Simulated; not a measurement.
A run of the program is set up as follows.

File input.yaml:

```yaml
crystal:
  lattice:
    - [2.98806613, 0.0, 0.0]
    - [0.0, 2.98806613, 0.0]
    - [0.0, 0.0, 2.98806613]
  atoms:
    - { symbol: Ni, position: [0.0, 0.0, 0.0], spin: 1.0 }
    - { symbol: Ti, position: [0.5, 0.5, 0.5], spin: 1.0 }
kpoints:
  mp_grid: { grid: [9, 9, 9] }
scf:
  occupations: { method: gaussian, width: 0.011 }
hamiltonian:
  xc: pbe
  pseudopotentials: { kind: all_electron, lapw: { basis_error: 0.001 } }
magnetization:
  spin_polarized: true
output:
  forces: true
  stress: true
  eigenvalues: true
```

Potentials or basis: all-electron LAPW, scalar-relativistic.

The run is started by

```bash
$ dft run input.yaml --threads 2 --pin off --max-ram 6144MiB --backend cpu --events-out ev --progress --plain --runs-dir out
```

Problem. Estimate the band gap on the k mesh.

Solution. None (metal or under the smearing width).

Problem. Estimate the site moments.

Solution. Ni +0.16; Ti +0.16 μB.

Run time: the PBE single point behind this (2 atoms in its input) took 13 s (wall time) on 2 threads of Arm Neoverse V1, with a peak memory of 0.41 GiB. The host was shared, and the program was a development build.
